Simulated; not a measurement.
# ScS: vibrational free energy, entropy and heat capacity

The calculation used DFT PBE, scalar-relativistic, plane waves, PAW. Settings: 420 eV plane-wave cutoff, Γ-centred 16×16×16 mesh, Fermi-Dirac smearing of 0.15 eV. No spin polarisation. Phonons by linear response, acoustic sum rule imposed.

The cell, relaxed at this level:
```
CELL_PARAMETERS angstrom
0.00000 2.61091 2.61091
2.61091 0.00000 2.61091
2.61091 2.61091 0.00000
ATOMIC_POSITIONS crystal
Sc 0.50000 0.50000 0.50000
S 0.00000 0.00000 0.00000
```

In a metal, frequencies and elastic constants depend on the k mesh and the smearing, soft modes and shear constants most. Spin polarisation was left out, and a magnetic state may lie lower. A semilocal functional can close a gap that the real compound has.

Force constants from linear response on a 4×4×4 q mesh, interpolated to a fine mesh.

(1) What is the zero-point energy per atom?

(2) How large are the vibrational entropy and heat capacity at 300 K?

(3) Tabulate them against temperature.

## Answers

(1) 39.3 meV.

(2) S = 3.37 k_B and C_V = 2.73 k_B per atom, 91 % of the Dulong–Petit value.

(3)
```tsv
T (K)	F_vib (meV/atom)	S (k_B/atom)	C_V (k_B/atom)
100	36.8	0.91	1.53
200	22.6	2.32	2.44
300	-2.1	3.37	2.73
400	-34.8	4.17	2.84
500	-73.6	4.81	2.90
600	-117.5	5.35	2.93
700	-165.5	5.80	2.95
800	-217.2	6.19	2.96
900	-272.1	6.54	2.97
1000	-329.9	6.85	2.97
```

Run time: the PBE phonon run behind this needed 15 min (wall time) on 2 threads (processor not recorded). The program was a development build.
